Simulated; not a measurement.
The system is EuZn2Sb2.

```xyz
5
Lattice="4.5109 0.0000 0.0000 -2.2554 3.9065 0.0000 0.0000 0.0000 7.5225" Properties=species:S:1:pos:R:3 pbc="T T T"
Eu    0.0000    0.0000    0.0000
Sb    0.0000    2.6043    2.0117
Sb    2.2554    1.3022    5.5108
Zn    0.0000    2.6043    4.8031
Zn    2.2554    1.3022    2.7194
```

The cell is a database's computed one.

Alike in all runs: program unnamed; functional PBEsol; potentials or basis built-in PAW; cutoff 420 eV (not typed: the program's choice for these potentials); k mesh 7 × 7 × 4; occupations fermi-dirac, width 0.05 eV.

Starts and where they ended:

```tsv
start	free energy over the lowest (meV/atom)	net moment (μB)	site or absolute moments (μB)	gap
collinear spin, ferromagnetic start of up to 8.5 μB	0.0	6.95	Eu +6.82; Sb -0.02; Zn -0.00	none (metal or under the smearing width)
no spin polarisation	1440.5	-	-	none (metal or under the smearing width)
collinear spin, random start of up to 8.03 μB	0.0	6.95	Eu +6.82; Sb -0.02; Zn -0.00	none (metal or under the smearing width)
collinear spin, ferromagnetic start of up to 7 μB	0.0	6.95	Eu +6.82; Sb -0.02; Zn -0.00	none (metal or under the smearing width)
```

Allowing spin polarisation gains 1441 meV/atom. A still lower state may exist.

Caveats: without U or exact exchange the f levels are misplaced, which can close gaps and shift moments and volumes; spin-orbit coupling is left out, which moves the levels of the heavy elements (some runs); a cell with one magnetic atom can't hold antiferromagnetic order, which such compounds often take (some runs).

Run times: 4 timed runs behind this (PBEsol single point; inputs of 5 atoms) needed 15 to 34 s of wall time each, on one thread of Intel Xeon at 2.3 GHz. Launch command: `dft run input.yaml --threads 1 --pin off --max-ram 3584MiB --backend cpu --events-out ev --progress --plain --runs-dir out`. The hosts were shared, and the program was a development build.
